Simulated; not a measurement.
A run of the program:

input.yaml

```yaml
crystal:
  lattice:
    - [0.0, 3.245, 3.245]
    - [3.245, 0.0, 3.245]
    - [3.245, 3.245, 0.0]
  atoms:
    - { symbol: La, position: [-0.006536, -0.008152, 0.016288] }
    - { symbol: Sb, position: [0.493963, 0.498067, 0.502208] }
hamiltonian:
  xc: pbe
  pseudopotentials: { kind: paw }
kpoints:
  mp_grid: { grid: [7, 7, 7] }
scf:
  occupations: { method: fermi_dirac, width: 0.05 }
output:
  forces: true
  stress: true
  eigenvalues: true
```

Potentials or basis: built-in PAW.

The run is started by

```bash
$ dft run input.yaml --threads 2 --pin off --max-ram 5120MiB --backend cpu --events-out ev --progress --plain --runs-dir out
```

Hardware: 2 threads of Intel(R) Xeon(R) Platinum 8375C CPU @ 2.90GHz (Ice Lake) (shared host).

Estimate the wall time of this run.

It took 11 s on 2 threads of Intel(R) Xeon(R) Platinum 8375C CPU @ 2.90GHz (Ice Lake) (shared host), peak memory 0.58 GiB. Counts: scf iterations 7, plane waves 1363, k points 172, bands 17.
